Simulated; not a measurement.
# CoSn2 (I4/mcm): reference runs

How does CoSn2 come out in PBEsol? The cell is run as given and disturbed.

All numbers are computed with an electronic-structure code; they aren't measurements. Logs are shortened: lines on timing, memory, paths and dates and some standing lists are left out, and cuts for length are marked.

## 1. Starting point

The structure is tetragonal, space group I4/mcm (No. 140). Conventional cell: a = 6.365 Å, b = 6.365 Å, c = 5.457 Å, α = 90.00°, β = 90.00°, γ = 90.00°. Sn (site symmetry m2m) has 4 Co at 2.76 Å and 1 Sn at 2.84 Å as nearest neighbours. Co (site symmetry 422) has 2 Co at 2.73 Å and 8 Sn at 2.76 Å as nearest neighbours.

## 2. Single point, PBEsol, collinear spin, ferromagnetic start

The input, input.yaml:

```yaml
crystal:
  lattice:
    - [-3.1825, 3.1825, 2.7285]
    - [3.1825, -3.1825, 2.7285]
    - [3.1825, 3.1825, -2.7285]
  atoms:
    - { symbol: Sn, position: [0.842, 0.658, 0.5] }
    - { symbol: Sn, position: [0.342, 0.842, 0.184] }
    - { symbol: Sn, position: [0.158, 0.342, 0.5] }
    - { symbol: Sn, position: [0.658, 0.158, 0.816] }
    - { symbol: Co, position: [0.75, 0.75, 0.0], spin: 2.0 }
    - { symbol: Co, position: [0.25, 0.25, 0.0], spin: 2.0 }
hamiltonian:
  xc: pbesol
  pseudopotentials: { kind: paw }
magnetization:
  spin_polarized: true
kpoints:
  mp_grid: { grid: [7, 7, 7] }
scf:
  occupations: { method: fermi_dirac, width: 0.05 }
output:
  forces: true
  stress: true
  eigenvalues: true
```

Potentials or basis: built-in PAW.

On the command line:

```sh
$ dft run input.yaml --threads 2 --pin off --max-ram 5632MiB --backend cpu --events-out ev --progress --plain --runs-dir out
```

Standard output:

```text
Warning: RAYON_NUM_THREADS=2 ignored (pool sized by the plan → 2); use --threads N
Engine: dft, x86_64-unknown-linux-gnu
Pseudopotentials: kind: paw
Pseudopotential: Sn, paw, valence charge 14, recommended cutoff 420 eV (normal), Sn.paw
Pseudopotential: Co, paw, valence charge 17, recommended cutoff 420 eV (normal), Co.paw
Functional definition: PBEsol
  exchange = pbesol_x
  correlation = pbesol_c
Crystal: 6 atoms, lattice volume = 110.540 Å³
Basis set: ecut = 420 eV, 2169 PW (Γ), exchange–correlation on 72×72×72 points (8 copies of the dense FFT grid, shifted against one another)
Bands: 57, of which v1, the nominal top of the filled ones, is band 45 counted from 1 (44 counted from 0)
Symmetry: 16 space group operations
Space group: I4/mcm (ITA 140), of the structure as read, at distance tolerance 4.8e-5 Å
Magnetic group: BNS 140.541 (UNI 1201), of the structure as read, at distance tolerance 4.8e-5 Å
k-points: 40 of 343
Non-local potential: Sn, projectors of the file, l = 0: 2, l = 1: 2, l = 2: 2, l = 3: 2
Non-local potential: Co, projectors of the file, l = 0: 3, l = 1: 2, l = 2: 3, l = 3: 1
PAW form: soft (Blöchl's): semilocal exchange-correlation on the pseudo side does not see the compensation charge
PAW frozen core: Sn, regenerated for the run's functional, and the local potential with it (the file was generated under x = pbe(κ = 0.804, μ = 0.2195149727645171), c = pbe(β = 0.06672455060314922))
PAW frozen core: Co, regenerated for the run's functional, and the local potential with it (the file was generated under x = pbe(κ = 0.804, μ = 0.2195149727645171), c = pbe(β = 0.06672455060314922))
PAW one-centre angular grid: Sn, 590 points (default); XC on 64 Gauss nodes
PAW one-centre angular grid: Co, 590 points (default); XC on 64 Gauss nodes
Initial density: superposition of atomic densities (chi_scale 0.1, normalization cell)
Starting moments: Σ|m| = 4 μB on 2 of 6 sites
Initial wavefunctions: pseudopotential atomic-orbital guess
Functional: x = pbesol(κ = 0.804, μ = 0.12345679012345678), c = pbesol(β = 0.046)
iter 1 solved again at ethr=2.76e-3 eV; its pass at ethr=3.10e-3 eV (dr2=2.49e0 eV) is discarded
SCF iter   1: F=—  HF=-33983.251377 eV  |F-HF|=—  |Δ(HF+E_count)|=         —  Δρ=8.73e-2 (↑8.22e-2 ↓8.73e-2)  dr2=2.51e0  dr2_m=7.04e0  M=0.932 μB ∫|m|=1.367 μB  β_m=0.30  ethr=2.76e-3  ⟨swp⟩=1.4  Hψ=23027  notcnv=0
Mixer restart at iter 1: flushing history
preconditioner: auto → Kerker (q_TF=auto, 2.636 Å⁻¹)  [metal: Δε(μ)=0.012 eV  Ē_g=16.492 eV  σ=0.050 eV  W_gap=0.06  n_scr=34 (ndim 8)  ℏωp=30.4 eV  f_vac=0.000  D(μ)=4.86/eV (n_scr^D=46)]
spin=Collinear: Kerker preconditioning applied to the charge; magnetization (m = ρ↑ − ρ↓) channel mixes plain (no charge-response kernel on spin).
SCF iter   2: F=—  HF=-33984.210678 eV  |F-HF|=—  |Δ(HF+E_count)|=   9.59e-1  Δρ=8.17e-2 (↑6.29e-2 ↓8.17e-2)  dr2=2.82e0  dr2_m=5.13e0  M=0.593 μB ∫|m|=0.960 μB  β_m=0.45  ethr=2.76e-3  ⟨swp⟩=2.0  Hψ=5454  notcnv=0
SCF iter   3: F=—  HF=-33986.310265 eV  |F-HF|=—  |Δ(HF+E_count)|=    2.10e0  Δρ=4.09e-2 (↑4.09e-2 ↓1.79e-2)  dr2=1.57e0  dr2_m=1.73e-1  M=0.080 μB ∫|m|=0.191 μB  β_m=0.50  ethr=2.76e-3  ⟨swp⟩=3.2  Hψ=10179  notcnv=0  defer=108
SCF iter   4: F=—  HF=-33985.454871 eV  |F-HF|=—  |Δ(HF+E_count)|=   8.55e-1  Δρ=1.35e-2 (↑1.35e-2 ↓1.18e-2)  dr2=3.09e-1  dr2_m=1.38e-1  M=-0.047 μB ∫|m|=0.056 μB  β_m=0.56  ethr=1.74e-3  ⟨swp⟩=2.2  Hψ=7549  notcnv=0  defer=258
SCF iter   5: F=—  HF=-33985.657224 eV  |F-HF|=—  |Δ(HF+E_count)|=   2.02e-1  Δρ=8.27e-3 (↑8.27e-3 ↓3.19e-3)  dr2=9.00e-2  dr2_m=2.01e-2  M=0.038 μB ∫|m|=0.090 μB  β_m=0.73  ethr=3.43e-4  ⟨swp⟩=2.0  Hψ=6076  notcnv=0  defer=258
SCF iter   6: F=—  HF=-33985.657901 eV  |F-HF|=—  |Δ(HF+E_count)|=   6.77e-4  Δρ=7.79e-3 (↑7.78e-3 ↓7.79e-3)  dr2=1.66e-1  dr2_m=9.39e-5  M=0.003 μB ∫|m|=0.014 μB  β_m=0.86  ethr=1.00e-4  ⟨swp⟩=2.0  Hψ=6426  notcnv=0  defer=256
SCF iter   7: F=—  HF=-33985.666788 eV  |F-HF|=—  |Δ(HF+E_count)|=   8.89e-3  Δρ=2.25e-3 (↑6.09e-4 ↓2.25e-3)  dr2=6.23e-3  dr2_m=8.52e-4  M=-0.007 μB ∫|m|=0.012 μB  β_m=0.93  ethr=1.00e-4  ⟨swp⟩=2.0  Hψ=7090  notcnv=0  defer=256
SCF iter   8: F=—  HF=-33985.667451 eV  |F-HF|=—  |Δ(HF+E_count)|=   6.63e-4  Δρ=4.01e-4 (↑4.01e-4 ↓2.42e-4)  dr2=3.57e-4  dr2_m=9.27e-6  M=-0.002 μB ∫|m|=0.004 μB  β_m=0.97  ethr=6.93e-6  ⟨swp⟩=2.0  Hψ=8335  notcnv=0  defer=240
SCF iter   9: F=—  HF=-33985.667438 eV  |F-HF|=—  |Δ(HF+E_count)|=   1.24e-5  Δρ=2.34e-4 (↑9.52e-5 ↓2.34e-4)  dr2=2.83e-5  dr2_m=2.57e-5  M=-0.001 μB ∫|m|=0.003 μB  β_m=0.98  ethr=3.96e-7  ⟨swp⟩=2.0  Hψ=5617  notcnv=0  defer=231
SCF iter  10: F=—  HF=-33985.667436 eV  |F-HF|=—  |Δ(HF+E_count)|=   2.04e-6  Δρ=9.57e-5 (↑9.57e-5 ↓1.81e-5)  dr2=9.24e-6  dr2_m=2.91e-6  M=-0.000 μB ∫|m|=0.001 μB  β_m=0.99  ethr=3.14e-8  ⟨swp⟩=2.0  Hψ=5625  notcnv=0  defer=231
SCF iter  11: F=—  HF=-33985.667435 eV  |F-HF|=—  |Δ(HF+E_count)|=   6.64e-7  Δρ=5.16e-5 (↑5.16e-5 ↓2.16e-5)  dr2=5.26e-6  dr2_m=2.37e-7  M=-0.000 μB ∫|m|=0.000 μB  β_m=0.99  ethr=1.03e-8  ⟨swp⟩=1.0  Hψ=4560  notcnv=0  defer=231
SCF iter  12: F=—  HF=-33985.667435 eV  |F-HF|=—  |Δ(HF+E_count)|=   4.45e-7  Δρ=1.35e-5 (↑1.35e-5 ↓9.82e-6)  dr2=5.01e-7  dr2_m=3.91e-9  M=-0.000 μB ∫|m|=0.000 μB  β_m=0.88  ethr=5.84e-9  ⟨swp⟩=1.5  Hψ=4699  notcnv=0  defer=231
SCF iter  13: F=—  HF=-33985.667435 eV  |F-HF|=—  |Δ(HF+E_count)|=   4.31e-8  Δρ=2.36e-6 (↑1.59e-6 ↓2.36e-6)  dr2=1.73e-8  dr2_m=2.04e-10  M=-0.000 μB ∫|m|=0.000 μB  β_m=0.94  ethr=5.56e-10  ⟨swp⟩=2.0  Hψ=5380  notcnv=0  defer=231
SCF iter  14: F=-33985.667435 eV  HF=-33985.667435 eV  |F-HF|=1.40e-8  |Δ(HF+E_count)|=   3.31e-9  Δρ=2.03e-6 (↑1.77e-6 ↓2.03e-6)  dr2=1.57e-8  dr2_m=1.99e-11  M=-0.000 μB ∫|m|=0.000 μB  ethr=1.93e-11  ⟨swp⟩=8.8  Hψ=16381  notcnv=0
SCF 1 converged in 14 iterations: F = -33985.667435 eV  dr2 = 1.57e-8
WARN: the starting moments were not kept: the SCF closed with an absolute magnetisation of 1.0e-5 μB, where they sum to 4 μB in size (2 sites). That is at most 0.1 of that sum. Measured as dr2_m measures the in/out step, that magnetisation stands 9.1e-11 eV from none, at or under the dr2_threshold of 1.0e-7 eV: it is no larger than a step whose dr2_m would equal this threshold. The system may hold no moment; this SCF shows only that its start led to no more than that. To try another start: raise the starting moments (crystal.atoms[].spin, magnetization.per_species, magnetization.initial_magnetization, or on a non-collinear deck that types none of these the spinor_matrix: blocks that start its atoms; where the total moment is fixed, keep their sum and leave initial_magnetization as it is; typed ones take the place of any that the run laid by itself, positive ones on a crystal's lanthanoids without a Hubbard term where scf.initial_density.shell_occupations: [] is typed) or, if the notice of its spin-set hold's release reads "site moments contracting" or "site moments show no strong build", lengthen the hold (scf.mixing.spin_hold: { on: { confirm: 4 } }). Each may lead to a state that holds a moment. A second SCF, from the converged charge density, with the starting moments and any scf.initial_density.shell_occupations laid on it anew, would have followed, and was not run: the deck does not ask for one (magnetization.retry_lost_moments is false, the default). To let it run, set magnetization.retry_lost_moments: true and run the deck again, where that key's refused combinations let it; where memory then withholds it, that run's warning says so.
SCF converged after 14 iterations
Magnetization: -0.0000 μB (45.0000 up, 45.0000 down)
Absolute magnetization: 0.0000 μB (∫|ρ↑−ρ↓|, with the PAW one-centre terms)
Spin contamination: 0.0000 ħ² per cell (⟨S²⟩ above its minimum at these occupations)
Per-site moments (μB) at R_I (Å): [(1.6998288785362107e-7, 1.138017082793212), (1.6998288788675052e-7, 1.1380170827932117), (1.6998288781323256e-7, 1.138017082793212), (1.6998288807920442e-7, 1.138017082793212), (-3.981224264018836e-6, 1.12550625), (-3.981224263942275e-6, 1.12550625)]
Free energy (F): -33985.667435 eV
Harris-Foulkes:  -33985.667435 eV  (|F-HF|=1.40e-8)
Internal energy: -33985.644150 eV  (E = F + TS)
E sigma→0 (E₀):  -33985.655793 eV
Entropy (-TS):   -0.023284 eV (-3.881 meV/atom)
Fermi energy:    14.667719 eV
--- Per-component energies (eV) ---
  E_band       = -715.623130
  E_kinetic    = 1662.891008
  E_local      = -9859.579425  (includes V_loc(G=0)·N_el)
  E_nonlocal   = 802.745396
  E_hartree    = 4946.297570
  E_xc         = -1832.651248
  E_vxc        = -797.583103  (∫ρ·V_xc dr)
  E_paw        = -19239.703536  (= ΣΔE_a)
  E_vpaw       = -2416.705364  (= ΣTr[D̂ρ^β])
  E_aug_tail   = 0.000024  (compensation charges beyond the density's cutoff)
  E_ewald      = -10467.160138
  E_core_change = 1.516198  (= ΣΔE_core)
  E_smearing   = -0.023284  (= −TS)
  E_closure    = 0.000000  (closes the sum)
  Σ components = -33985.667435   (vs F -33985.667435, Δ=0.00e0)
--- Forces (eV/Å), atoms counted from 1 ---
  atom   1  Sn     0.60358369    -0.60358369     0.00000000
  atom   2  Sn    -0.60358369    -0.60358369    -0.00000000
  atom   3  Sn    -0.60358369     0.60358369    -0.00000000
  atom   4  Sn     0.60358369     0.60358369     0.00000000
  atom   5  Co     0.00000000     0.00000000     0.00000000
  atom   6  Co    -0.00000000     0.00000000    -0.00000000
  max |Σ_I F_I| component: 1.04e-16 eV/Å
--- Stress (GPa, compression-positive) ---
       -4.003583       0.000000       0.000000
        0.000000      -4.003583      -0.000000
        0.000000      -0.000000      -4.235641
  P = ⅓ Tr σ = -4.0809 GPa (-40.809 kbar)
--- Band table (eV; the first three rows and the last of 80) ---
  k-point 0 ↑: bands = ["-79.4439", "-79.4383", "-42.9104", "-42.9104", "-42.9099", "-42.9042", "-42.9042", "-42.8434", "-6.8659", "-6.8363", "-6.7979", "-6.7743", "-6.7743", "-6.7731", "-6.7214", "-6.7160", "-6.7160", "-6.6712", "-6.6301", "-6.6295", "-6.6295", "-6.6199", "-6.5936", "-6.5753", "-6.5753", "-6.5432", "-6.5432", "-6.5336", "2.6182", "8.5474", "9.5272", "9.5272", "11.1472", "11.2310", "11.2310", "11.6117", "12.0658", "12.4478", "12.4478", "12.7084", "12.8102", "13.1846", "13.6368", "13.7047", "14.1760", "14.1760", "15.0497", "15.1060", "15.1412", "15.1412", "17.3638", "19.7586", "19.8186", "19.8186", "20.2690", "22.2783", "25.7236"]
  k-point 1 ↑: bands = ["-79.4439", "-79.4383", "-42.9104", "-42.9104", "-42.9099", "-42.9042", "-42.9042", "-42.8433", "-6.8776", "-6.8459", "-6.8144", "-6.7675", "-6.7668", "-6.7664", "-6.7165", "-6.7082", "-6.7065", "-6.6702", "-6.6401", "-6.6401", "-6.6344", "-6.6007", "-6.5878", "-6.5805", "-6.5767", "-6.5633", "-6.5381", "-6.5156", "2.7756", "8.0141", "8.9774", "9.5272", "10.7869", "11.2997", "11.5397", "11.7279", "11.9835", "12.4623", "12.5514", "12.8198", "12.8780", "13.4579", "13.6491", "14.1543", "14.1548", "14.2923", "15.1153", "15.4459", "15.4684", "15.5665", "17.5536", "18.1197", "18.4323", "21.5631", "21.8959", "22.2581", "24.2331"]
  k-point 2 ↑: bands = ["-79.4439", "-79.4383", "-42.9104", "-42.9103", "-42.9099", "-42.9042", "-42.9042", "-42.8434", "-6.8990", "-6.8503", "-6.8411", "-6.7673", "-6.7563", "-6.7494", "-6.7176", "-6.7030", "-6.6937", "-6.6625", "-6.6513", "-6.6473", "-6.6365", "-6.5946", "-6.5823", "-6.5795", "-6.5769", "-6.5721", "-6.5235", "-6.5071", "3.2415", "6.6673", "8.4928", "9.5178", "11.0013", "11.0141", "11.4102", "11.4877", "12.3128", "12.6668", "12.7165", "12.8576", "13.1921", "13.4631", "13.6489", "14.1133", "14.1737", "15.0325", "15.4299", "16.0767", "16.5451", "16.5670", "17.3611", "17.9906", "18.2621", "21.0375", "21.6079", "22.0038", "23.9920"]
  k-point 39 ↓: bands = ["-79.4439", "-79.4383", "-42.9105", "-42.9105", "-42.9100", "-42.9042", "-42.9042", "-42.8434", "-6.9034", "-6.8999", "-6.8744", "-6.7912", "-6.7181", "-6.7128", "-6.7111", "-6.7082", "-6.6895", "-6.6852", "-6.6597", "-6.6298", "-6.6243", "-6.5900", "-6.5706", "-6.5690", "-6.5635", "-6.5594", "-6.5200", "-6.5196", "5.2889", "6.3452", "6.7466", "7.4087", "8.8678", "8.9065", "11.8349", "11.9865", "12.6803", "12.9053", "13.1931", "13.6000", "13.7690", "14.0912", "14.0925", "14.8760", "15.0288", "15.3534", "16.4094", "17.0391", "17.8068", "18.1280", "18.3981", "20.0174", "20.1714", "20.3687", "21.0104", "22.5325", "22.7990"]
```

It took 12 s on 2 threads of Intel Xeon 6975P-C (Granite Rapids), shared host; peak memory 0.71 GiB.

Results:

```yaml
Free_energy: -33985.6674 eV
Pressure: -4.1 GPa
Largest_force: 0.854 eV/Å
Band_gap_on_the_k_mesh: none (metal or under the smearing width)
Net_moment: 0.00 μB per cell
Absolute_moment: 0.00 μB per cell
```

Forces on the atoms (eV/Å):
```
Sn   0.604 -0.604  0.000
Sn  -0.604 -0.604  0.000
Sn  -0.604  0.604  0.000
Sn   0.604  0.604  0.000
Co   0.000  0.000  0.000
Co   0.000  0.000  0.000
```

Stress tensor (GPa, compression positive):
```
-4.00  0.00  0.00
 0.00 -4.00  0.00
 0.00  0.00 -4.24
```

Caveat: the starting moments collapsed, and a magnetic state may lie lower; the PAW data sets come from PBE, with cores solved anew for the run's functional, which leaves a small shift of forces and pressure; the starting moments weren't kept.

## 3. Single point, PBEsol, collinear spin, ferromagnetic start (atoms moved at random, drawn with an rms of 0.05 Å)

The input, input.yaml:

```yaml
crystal:
  lattice:
    - [-3.1825, 3.1825, 2.7285]
    - [3.1825, -3.1825, 2.7285]
    - [3.1825, 3.1825, -2.7285]
  atoms:
    - { symbol: Sn, position: [0.831664, 0.656067, 0.510298] }
    - { symbol: Sn, position: [0.343436, 0.839872, 0.18164] }
    - { symbol: Sn, position: [0.162905, 0.340476, 0.489537] }
    - { symbol: Sn, position: [0.657866, 0.148994, 0.82102] }
    - { symbol: Co, position: [0.748995, 0.74848, -0.005255], spin: 2.0 }
    - { symbol: Co, position: [0.250235, 0.252357, -0.003443], spin: 2.0 }
hamiltonian:
  xc: pbesol
  pseudopotentials: { kind: paw }
magnetization:
  spin_polarized: true
kpoints:
  mp_grid: { grid: [7, 7, 7] }
scf:
  occupations: { method: fermi_dirac, width: 0.05 }
output:
  forces: true
  stress: true
  eigenvalues: true
```

Potentials or basis: built-in PAW.

On the command line:

```sh
$ dft run input.yaml --threads 2 --pin off --max-ram 5632MiB --backend cpu --events-out ev --progress --plain --runs-dir out
```

Standard output:

```text
Warning: RAYON_NUM_THREADS=2 ignored (pool sized by the plan → 2); use --threads N
[... 5 set-up lines as earlier in the session ...]
[... 78 lines left out ...]
--- Stress (GPa, compression-positive) ---
       -4.003980       0.187397      -0.292307
        0.187397      -4.000632       0.033940
       -0.292307       0.033940      -3.789241
  P = ⅓ Tr σ = -3.9313 GPa (-39.313 kbar)
--- Band table (eV; the first three rows and the last of 344) ---
  k-point 0 ↑: bands = ["-79.4505", "-79.4443", "-42.9275", "-42.9204", "-42.9171", "-42.9080", "-42.9003", "-42.8555", "-6.8414", "-6.8042", "-6.7860", "-6.7776", "-6.7689", "-6.7599", "-6.7403", "-6.7246", "-6.7127", "-6.6712", "-6.6429", "-6.6263", "-6.6182", "-6.6086", "-6.5994", "-6.5869", "-6.5748", "-6.5462", "-6.5424", "-6.5338", "2.6265", "8.4936", "9.4778", "9.5071", "11.1383", "11.2432", "11.2763", "11.6761", "12.1614", "12.3361", "12.4142", "12.6469", "12.8153", "13.2530", "13.6170", "13.6896", "14.1497", "14.1686", "15.0788", "15.1201", "15.1417", "15.1537", "17.3309", "19.6259", "19.7476", "19.8568", "20.2761", "22.3284", "25.7151"]
  k-point 1 ↑: bands = ["-79.4505", "-79.4443", "-42.9276", "-42.9204", "-42.9171", "-42.9080", "-42.9003", "-42.8555", "-6.8571", "-6.8117", "-6.8021", "-6.7712", "-6.7668", "-6.7554", "-6.7376", "-6.7057", "-6.7009", "-6.6698", "-6.6447", "-6.6382", "-6.6288", "-6.5945", "-6.5922", "-6.5873", "-6.5765", "-6.5630", "-6.5413", "-6.5190", "2.7845", "7.9606", "8.9964", "9.4884", "10.8042", "11.2287", "11.6051", "11.7888", "11.9512", "12.3971", "12.5334", "12.8031", "12.8883", "13.5403", "13.6369", "14.1138", "14.1557", "14.2614", "15.1084", "15.4525", "15.5336", "15.5550", "17.5185", "18.0990", "18.3832", "21.5155", "21.8464", "22.3132", "24.3295"]
  k-point 2 ↑: bands = ["-79.4505", "-79.4443", "-42.9276", "-42.9204", "-42.9171", "-42.9080", "-42.9003", "-42.8555", "-6.8802", "-6.8306", "-6.8142", "-6.7633", "-6.7547", "-6.7522", "-6.7387", "-6.6978", "-6.6855", "-6.6625", "-6.6454", "-6.6421", "-6.6384", "-6.5963", "-6.5843", "-6.5813", "-6.5791", "-6.5687", "-6.5305", "-6.5124", "3.2528", "6.6334", "8.5347", "9.4784", "10.9754", "11.0355", "11.3417", "11.4810", "12.2520", "12.6568", "12.8076", "12.8532", "13.1894", "13.4870", "13.6384", "14.0877", "14.1617", "15.0014", "15.4344", "16.0587", "16.5270", "16.6425", "17.3210", "17.9927", "18.2279", "21.0846", "21.6753", "21.9447", "23.9263"]
  k-point 171 ↓: bands = ["-79.4496", "-79.4452", "-42.9240", "-42.9189", "-42.9110", "-42.9064", "-42.9007", "-42.8680", "-6.8802", "-6.8637", "-6.8299", "-6.7703", "-6.7448", "-6.7402", "-6.7181", "-6.7086", "-6.7003", "-6.6730", "-6.6443", "-6.6378", "-6.6168", "-6.6100", "-6.5795", "-6.5732", "-6.5606", "-6.5580", "-6.5339", "-6.5105", "3.6913", "6.9809", "7.1270", "8.0032", "11.0630", "11.3658", "11.6084", "11.9862", "12.7782", "12.8092", "12.8739", "12.9710", "13.4045", "13.5827", "13.6859", "14.2354", "14.3637", "14.9260", "15.4920", "15.9918", "16.7513", "17.2169", "17.8281", "18.8824", "19.0766", "20.0631", "20.5054", "20.9623", "23.2227"]
```

Wall time 92 s (2 threads of Intel Xeon 6975P-C (Granite Rapids), shared host); peak memory 1.5 GiB.

Results:

* Free energy: -33985.6887 eV
* Pressure: -3.9 GPa
* Largest force: 0.700 eV/Å
* Band gap on the k mesh: none (metal or under the smearing width)
* Net moment: 0.00 μB per cell
* Absolute moment: 0.00 μB per cell

Forces on the atoms (eV/Å):
```
Sn  -0.011 -0.414  0.418
Sn  -0.446 -0.531 -0.098
Sn  -0.190  0.462 -0.373
Sn   0.638  0.202  0.204
Co   0.059  0.181 -0.165
Co  -0.051  0.099  0.014
```

Caveat: the starting moments collapsed, and a magnetic state may lie lower; the PAW data sets come from PBE, with cores solved anew for the run's functional, which leaves a small shift of forces and pressure; the starting moments weren't kept.
